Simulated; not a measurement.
# Cu2WS4: one candidate structure, part 3 of 3

Where does Cu2WS4 go from the start given, structure listed in a database for this formula (P-42m, No. 111)?

DFT PBE, scalar-relativistic, plane waves, PAW.

## (4) Relaxation repeated from the new cell

input.yaml reads:

```yaml
crystal:
  lattice:
    - [5.4650568325, 0.0, 0.0]
    - [0.0, 5.4650568325, 0.0]
    - [0.0, 0.0, 6.105792574]
  atoms:
    - { symbol: Cu, position: [0.0, 0.5, 0.0] }
    - { symbol: Cu, position: [0.5, 0.0, 0.0] }
    - { symbol: W, position: [0.0, 0.0, 0.0] }
    - { symbol: S, position: [0.2368536895, 0.7631463105, 0.2129807691] }
    - { symbol: S, position: [0.7631463105, 0.7631463105, 0.7870192309] }
    - { symbol: S, position: [0.2368536895, 0.2368536895, 0.7870192309] }
    - { symbol: S, position: [0.7631463105, 0.2368536895, 0.2129807691] }
basis:
  ecutwfc: 420
kpoints:
  mp_grid: { grid: [6, 6, 6] }
hamiltonian:
  xc: pbe
scf:
  occupations: { method: gaussian, width: 0.02 }
output:
  forces: true
  stress: true
  eigenvalues: true
relax:
  adjacent_minimum: "off"
  f_tol: 0.01
  max_steps: 80
  cell: { stress_tol: 0.05 }
```

On the command line:

```bash
$ dft run input.yaml --threads 1 --pin off --max-ram 2560MiB --backend cpu --events-out ev --progress --plain --runs-dir out
```

The log of the run, shortened:

```text
Warning: RAYON_NUM_THREADS=1 ignored (pool sized by the plan → 1); use --threads N
[...]
Pseudopotentials: kind: paw
Pseudopotential: Cu, paw, valence charge 19, recommended cutoff 420 eV (normal), Cu.paw
Pseudopotential: W, paw, valence charge 14, recommended cutoff 420 eV (normal), W.paw
Pseudopotential: S, paw, valence charge 6, recommended cutoff 420 eV (normal), S.paw
Functional definition: PBE
[...]
Crystal: 7 atoms, lattice volume = 182.361 Å³
[...]
    - [5.4650568325, 0.0, 0.0]
    - [0.0, 5.4650568325, 0.0]
    - [0.0, 0.0, 6.105792574]
  atoms:
    - { symbol: Cu, position: [0.0, 0.5, 0.0] }
    - { symbol: Cu, position: [0.5, 0.0, 0.0] }
    - { symbol: W, position: [0.0, 0.0, 0.0] }
    - { symbol: S, position: [0.23685368950000002, 0.7631463105, 0.21298076910000002] }
    - { symbol: S, position: [0.7631463105, 0.7631463105, 0.7870192309] }
    - { symbol: S, position: [0.23685368950000002, 0.23685368950000002, 0.7870192309] }
    - { symbol: S, position: [0.7631463105, 0.23685368950000002, 0.21298076910000002] }
```

Run time: 82 s. Hardware: 1 thread of Arm Neoverse V1, shared host; peak memory 0.54 GiB.

Relaxation path:

```csv
step,E - E(step 1) (eV/cell),largest force component (eV/Å),pressure (GPa),volume (Å³)
1,0.0000,0.0009,0.00,182.36
2,0.0000,0.0009,0.00,182.36
```

Step 1 is the start. Step 2 repeats the geometry before it on a plane-wave basis chosen anew for that cell, so its energy need not be comparable with the rows above.

|  | before | after | change |
| --- | --- | --- | --- |
| a (Å) | 5.465 | 5.465 | 0.0 % |
| b (Å) | 5.465 | 5.465 | 0.0 % |
| c (Å) | 6.106 | 6.106 | 0.0 % |
| volume (Å³/atom) | 26.05 | 26.05 | 0.0 % |
| shortest distance (Å) | 2.245 | 2.245 | 0.0 % |
| space group (0.01 Å) | P-42m | P-42m | same |

Forces and stress were held to the start's 8 operations: a distortion of lower symmetry was not tested.

## (5) Results

This closing draws on all 3 parts. Changes of volume or cell count from the first structure of part 1.

Formation energies count from the elements, computed with the same settings in runs not shown here.

| quantity | value |
| --- | --- |
| cell | a = 5.465 Å, b = 5.465 Å, c = 6.106 Å, α = 90.00°, β = 90.00°, γ = 90.00° |
| space group | P-42m (No. 111) |
| volume | 26.05 Å³/atom |
| gap on the mesh | 1.51 eV |
| formation energy from the elements | -0.472 eV/atom |

The space group stayed P-42m, and from the first guess the volume went from 22.96 to 26.05 Å³/atom. With -0.47 eV/atom it lies under the elements, which doesn't yet make it stable against other compounds of them. Spin-orbit coupling is left out, which matters for the bands of W. Layers here are held mostly by dispersion, which this level lacks, so their spacing and the stiffness across them are unreliable there.

The gaps are Kohn-Sham values of a semilocal functional, not quasiparticle or optical gaps. Such gaps usually fall short of the measured ones.
